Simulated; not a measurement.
## Sensitivity of the gradients in KSrVO4 to the input

This input was run with an electronic-structure code:

```yaml
crystal:
  lattice:
    - [5.865, 0.0, 0.0]
    - [0.0, 7.491, 0.0]
    - [0.0, 0.0, 10.021]
  atoms:
    - { symbol: K, position: [0.5135, 0.5927, 0.92138] }
    - { symbol: K, position: [0.9865, 0.4073, 0.42138] }
    - { symbol: K, position: [0.0135, 0.9073, 0.07862] }
    - { symbol: K, position: [0.4865, 0.0927, 0.57862] }
    - { symbol: Sr, position: [0.98218, 0.24903, 0.80073] }
    - { symbol: Sr, position: [0.51782, 0.75097, 0.30073] }
    - { symbol: Sr, position: [0.48218, 0.25097, 0.19927] }
    - { symbol: Sr, position: [0.01782, 0.74903, 0.69927] }
    - { symbol: V, position: [0.0134, 0.47531, 0.08366] }
    - { symbol: V, position: [0.4866, 0.52469, 0.58366] }
    - { symbol: V, position: [0.5134, 0.02469, 0.91634] }
    - { symbol: V, position: [0.9866, 0.97531, 0.41634] }
    - { symbol: O, position: [0.263, 0.981, 0.8321] }
    - { symbol: O, position: [0.237, 0.019, 0.3321] }
    - { symbol: O, position: [0.763, 0.519, 0.1679] }
    - { symbol: O, position: [0.737, 0.481, 0.6679] }
    - { symbol: O, position: [0.0601, 0.2532, 0.0644] }
    - { symbol: O, position: [0.4399, 0.7468, 0.5644] }
    - { symbol: O, position: [0.5601, 0.2468, 0.9356] }
    - { symbol: O, position: [0.9399, 0.7532, 0.4356] }
    - { symbol: O, position: [0.7424, 0.9449, 0.8273] }
    - { symbol: O, position: [0.7576, 0.0551, 0.3273] }
    - { symbol: O, position: [0.2424, 0.5551, 0.1727] }
    - { symbol: O, position: [0.2576, 0.4449, 0.6727] }
    - { symbol: O, position: [0.006, 0.5681, 0.9246] }
    - { symbol: O, position: [0.494, 0.4319, 0.4246] }
    - { symbol: O, position: [0.506, 0.9319, 0.0754] }
    - { symbol: O, position: [0.994, 0.0681, 0.5754] }
kpoints:
  mp_grid: { grid: [2, 2, 1] }
scf:
  occupations: { method: fermi_dirac, width: 0.02 }
  initial_density: { chi_scale: 0.1 }
hamiltonian:
  xc: pbe
  pseudopotentials: { kind: paw }
output:
  forces: true
  stress: true
  populations: true
  efg:
    quadrupole_moments_barn: { K: 0.0603, Sr: 0.305, V: -0.052, O: -0.02558 }
    contact_densities: true
```

It converged. Of its output the block on the nuclei alone is shown, without the SCF iterations, energies, forces and stress (one atom of each set):

```
--- PAW observables at the nuclei: V_zz in 10²¹ V/m², potentials from the cell's mean, atoms counted from 1 ---
  atom   1  K  V_zz =    -1.023027   η = 0.9413   by run symmetry: allowed   C_q = -1.4916 MHz
            electrostatic potential = -2066.761362 V   contact ρ = 34766.983637 e/Å³
  atom   5  Sr V_zz =    +4.976148   η = 0.9349   by run symmetry: allowed   C_q = +36.6984 MHz
            electrostatic potential = -5508.095043 V   contact ρ = 401061.560740 e/Å³
  atom   9  V  V_zz =    -1.855282   η = 0.9307   by run symmetry: allowed   C_q = +2.3327 MHz
            electrostatic potential = -2687.767653 V   contact ρ = 66021.608902 e/Å³
  atom  13  O  V_zz =    +1.128953   η = 0.5942   by run symmetry: allowed   C_q = -0.6983 MHz
            electrostatic potential = -622.211795 V   contact ρ = 2158.321731 e/Å³
  atom  17  O  V_zz =    -0.939081   η = 0.5931   by run symmetry: allowed   C_q = +0.5808 MHz
            electrostatic potential = -622.123279 V   contact ρ = 2158.995032 e/Å³
  atom  21  O  V_zz =    +0.932113   η = 0.9067   by run symmetry: allowed   C_q = -0.5765 MHz
            electrostatic potential = -622.127740 V   contact ρ = 2158.449079 e/Å³
  atom  25  O  V_zz =    +1.328997   η = 0.6990   by run symmetry: allowed   C_q = -0.8220 MHz
            electrostatic potential = -622.172908 V   contact ρ = 2158.387842 e/Å³
```

(1) Can these gradients be trusted, and how do they compare with a run on standard settings?

Results:

(1) They agree with the standard run. Against the standard input the change is `scf.initial_density.chi_scale`: not typed → 0.1; `kpoints.mp_grid.grid`: [4, 3, 2] → [2, 2, 1]. A site carries the number of its first atom; V_zz in 10²¹ V/m².

| site | V_zz standard | η standard | V_zz here | η here |
| --- | --- | --- | --- | --- |
| K | -1.04 | 0.91 | -1.02 | 0.94 |
| Sr | 4.99 | 0.94 | 4.98 | 0.93 |
| V | -1.85 | 0.93 | -1.86 | 0.93 |
| O13 | 1.11 | 0.61 | 1.13 | 0.59 |
| O17 | -0.93 | 0.60 | -0.94 | 0.59 |
| O21 | 0.92 | 0.94 | 0.93 | 0.91 |
| O25 | 1.32 | 0.66 | 1.33 | 0.70 |

No V_zz moves by more than 0.02. In per cent, |V_zz| changes by -1 on K, 0 on Sr, 0 on V, +1 on O (all sites that start above 0.5). SCF iterations: 9 and 9. In the changed run the k-mesh is coarser than the standard one, yet the gradients stay close to the reference.

On the reference run: The largest force is 0.3 eV/Å, so the atoms aren't at the calculated equilibrium and relaxing them would move these values. Without spin–orbit coupling (the program notes it for Sr) the gradients can shift by some per cent, and by up to a factor of two, as the program warns.

Of two timed runs behind this (inputs of 28 atoms), the shorter took 31 s of wall time and the longer 2.5 min, on one thread of Arm Neoverse V1. Launch command: `dft run input.yaml --threads 1 --pin off --max-ram 3072MiB --backend cpu --events-out ev --progress --plain --runs-dir out`. The hosts were shared, so the times are rough. The program was a development build.
